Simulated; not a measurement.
# Varying the input for CaPd

All trials start from this input:

```yaml
crystal:
  lattice:
    - [3.50568548, 0.0, 0.0]
    - [0.0, 3.50568548, 0.0]
    - [0.0, 0.0, 3.50568548]
  atoms:
    - { symbol: Ca, position: [0.0, 0.0, 0.0] }
    - { symbol: Pd, position: [0.5, 0.5, 0.5] }
basis:
  ecutwfc: 420
kpoints:
  mp_grid: { grid: [6, 6, 6] }
hamiltonian:
  xc: pbe
scf:
  occupations: { method: gaussian, width: 0.1 }
output:
  forces: true
  stress: true
  eigenvalues: true
```

Command:

```bash
dft run input.yaml --threads 1 --pin off --max-ram 1331MiB --backend cpu --events-out ev --progress --plain --runs-dir out
```

The run converges in 8 SCF iterations on 20 irreducible k-points: pressure 2.06 GPa, no gap.

Settings here are deliberately varied, not converged. Each trial's input is given as a difference from the reference's; energies are extrapolated to zero smearing where there is one, and pressure is positive in compression.

**Question.** Trial 1 (strained):

```diff
 crystal:
   lattice:
-    - [3.50568548, 0.0, 0.0]
-    - [0.0, 3.50568548, 0.0]
-    - [0.0, 0.0, 3.50568548]
+    - [3.3531560216, 0.0588880856, -0.0172900652]
+    - [0.0588880856, 3.5484120677, -0.0171622877]
+    - [-0.0172900652, -0.0171622877, 3.5402883349]
 output:
-  stress: true
+  stress: false
```

What happens?

**Answer.** The run converges in 7 SCF iterations on 112 irreducible k-points: energy 7.36 meV per atom above the reference, no gap.

**Question.** Trial 2:

```diff
 crystal:
+  symmetry: { detect: false }
 kpoints:
-  mp_grid: { grid: [6, 6, 6] }
+  mp_grid: { kspacing: 1.1 }
 hamiltonian:
-  xc: pbe
+  xc: cam_b3lyp
 scf:
-  occupations: { method: gaussian, width: 0.1 }
+  occupations: { method: gaussian, width: 0.0063 }
+  mixing: { ndim: 12, preconditioner: kerker }
+  max_iter: 53
```

What does the program give?

**Answer.** The run converges in 59 SCF iterations on 8 irreducible k-points: pressure 7.93 GPa, no gap. It warns that the count of filled bands differs between k-points; that the threshold of exact exchange is loose for the stress; that the SCF threshold is loose for the stress.

**Question.** Trial 3 (atoms moved):

```diff
 crystal:
   atoms:
-    - { symbol: Ca, position: [0.0, 0.0, 0.0] }
-    - { symbol: Pd, position: [0.5, 0.5, 0.5] }
+    - { symbol: Ca, position: [-4.88074e-05, -0.0474724905, 0.0271963133] }
+    - { symbol: Pd, position: [0.4898801044, 0.5114675019, 0.5104054327] }
 kpoints:
-  mp_grid: { grid: [6, 6, 6] }
+  mp_grid: { grid: [4, 4, 4] }
 hamiltonian:
-  xc: pbe
+  xc: pbesol
+  hubbard: { sites: [{ species: Pd, l: d, u: 6.4, j: 0.78 }] }
```

What does the program give?

**Answer.** The run converges in 10 SCF iterations on 36 irreducible k-points: pressure 1.20 GPa, largest force 0.505 eV/Å, no gap. It warns that the count of filled bands differs between k-points. Under a U the state reached may not be the lowest.

**Question.** Trial 4 (volume scaled):

```diff
 crystal:
   lattice:
-    - [3.50568548, 0.0, 0.0]
-    - [0.0, 3.50568548, 0.0]
-    - [0.0, 0.0, 3.50568548]
+    - [3.7253467162, 0.0, 0.0]
+    - [0.0, 3.7253467162, 0.0]
+    - [0.0, 0.0, 3.7253467162]
 basis:
-  ecutwfc: 420
+  ecutwfc: "21 Ha"
+  xc_grid: 1
 kpoints:
-  mp_grid: { grid: [6, 6, 6] }
+  mp_grid: { grid: [4, 4, 4] }
 hamiltonian:
+  pseudopotentials: { kind: nc }
 scf:
+  self_checks: high
+magnetization:
+  spin_polarized: true
+  initial_magnetization: 0.0
```

How does this run end?

**Answer.** The run converges in 12 SCF iterations on 10 irreducible k-points: pressure -5.21 GPa (unreliable at so low a cutoff), no gap, cell moment 0.00 μB. It warns that the cutoff lies under the recommended one, 1116 eV for these potentials; that no starting moments were given.

**Question.** Trial 5 (origin moved):

```diff
 crystal:
   atoms:
-    - { symbol: Ca, position: [0.0, 0.0, 0.0] }
-    - { symbol: Pd, position: [0.5, 0.5, 0.5] }
+    - { symbol: Ca, position: [0.078, 0.972, 0.043] }
+    - { symbol: Pd, position: [0.578, 1.472, 0.543] }
 basis:
-  ecutwfc: 420
+  ecutwfc: 360
 kpoints:
-  mp_grid: { grid: [6, 6, 6] }
+  mp_grid: { kspacing: 0.71 }
 hamiltonian:
-  xc: pbe
+  xc: pw92
 scf:
-  occupations: { method: gaussian, width: 0.1 }
+  occupations: { method: methfessel_paxton, width: 0.013 }
+  mixing: { algorithm: msr1, preconditioner: kerker }
+  eigensolver: { mixed_precision: false }
+  max_iter: 68
+magnetization:
+  spin_polarized: true
+  initial_magnetization: 6.0
```

What does the program give?

**Answer.** The run converges in 13 SCF iterations on 4 irreducible k-points: pressure -6.79 GPa, gap on the sampled k-points 2.58 eV (the reference is a metal, so it comes from the sampling or the changed settings), cell moment 0.00 μB. It warns that the cutoff lies under the recommended one, 420 eV for these potentials; that the starting moments were lost; that the state wasn't tested for a lower one.

**Question.** Trial 6:

```diff
 kpoints:
-  mp_grid: { grid: [6, 6, 6] }
+  mp_grid: { kspacing: 0.92 }
 hamiltonian:
-  xc: pbe
+  xc: blyp
+  hubbard:
+    sites: [{ species: Pd, l: d, u_eff: 5.7 }]
+    projectors: ortho-atomic
 scf:
-  occupations: { method: gaussian, width: 0.1 }
+  occupations: { method: tetrahedron_uncorrected }
+  eigensolver: { kind: davidson, full_accuracy: true }
+  max_iter: 62
```

What happens?

**Answer.** The run converges in 9 SCF iterations on 4 irreducible k-points: pressure 6.77 GPa, no gap. It warns that the printed bands weren't solved further after the SCF; that the count of filled bands differs between k-points.

Run times: 7 timed runs behind this (inputs of 2 atoms) needed 0.5 to 11 s of wall time each (median 1.2 s), on one thread (processor not recorded). For example: BLYP+U single point, 0.59 s; PBE single point (3 runs), 0.5 to 1.5 s each; PBEsol+U single point, 2 s; CAM-B3LYP single point, 11 s. This isn't a like-for-like benchmark. The program was a development build.
